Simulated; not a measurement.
Al3Cu: a faulty run and its cure

The input below was meant for crystalline Al3Cu, with PBE, plane waves and PAW.

```yaml
crystal:
  lattice:
    - [2.7784054294, 0.0, 0.0]
    - [0.0, 2.7784054294, 0.0]
    - [0.0, 0.0, 7.51340341]
  atoms:
    - { symbol: Al, position: [0.0, 0.0, 0.5] }
    - { symbol: Al, position: [0.5, 0.5, 0.22611551] }
    - { symbol: Al, position: [0.5, 0.5, 0.77388449] }
    - { symbol: Cu, position: [0.0, 0.0, 0.0] }
basis:
  ecutwfc: 420
kpoints:
  mp_grid: { grid: [16, 16, 6] }
hamiltonian:
  xc: pbe
scf:
  occupations: { method: gaussian, width: 0.1 }
  max_iter: 1
output:
  forces: true
  stress: true
  eigenvalues: true
```

Command:

```bash
dft run input.yaml --threads 1 --pin off --max-ram 2560MiB --backend cpu --events-out ev --progress --plain --runs-dir out
```

The program printed (HF is the Harris–Foulkes energy, dr2 the density residual in eV):

```text
Pseudopotential: Al, paw, valence charge 3, recommended cutoff 420 eV (normal)
Pseudopotential: Cu, paw, valence charge 19, recommended cutoff 420 eV (normal)
Crystal: 4 atoms, lattice volume = 58.000 Å³
Basis set: ecut = 420 eV, 1157 PW (Γ), exchange–correlation on 40×40×108 points (8 copies of the dense FFT grid, shifted against one another)
Bands: 18, of which v1, the nominal top of the filled ones, is band 14 counted from 1 (13 counted from 0)
Symmetry: 16 space group operations
Space group: P4/mmm (ITA 123), of the structure as read, at distance tolerance 3.9e-5 Å
k-points: 180 of 1536
Initial density: superposition of atomic densities, corrected by the library's trained network
SCF iter   1: HF=-8238.017694 eV  Δρ=1.74e-3  dr2=7.67e-3
Error: did not converge after 1 iterations: dr2 = 7.67e-3 (threshold 1.00e-7), under the density mixer `msr1`, which `scf.mixing.algorithm: auto` chose by the deck's other keys (type `scf.mixing.algorithm: msr1` to keep it); raise `scf.max_iter`, which need not help a stalled SCF …
```

**Question.** Which fault does the input hold?
A. A smearing that washes the moments out
B. Two atoms' positions swapped
C. No spin polarisation on a magnet
D. A cutoff meant in rydberg typed as eV
E. Too few SCF iterations allowed

**Answer.** E. The limit came before the density residual met its threshold. The cure is a higher or no limit.

Mended input, as a difference:

```diff
 scf:
-  max_iter: 1
```

The mended run converges, with no gap, a largest force of 0.079 eV/Å.

Time of the mended run: 25 s on 1 thread of Intel(R) Xeon(R) Processor @ 2.50GHz (Skylake/Cascade Lake), with other jobs on the host, peak memory 0.46 GiB.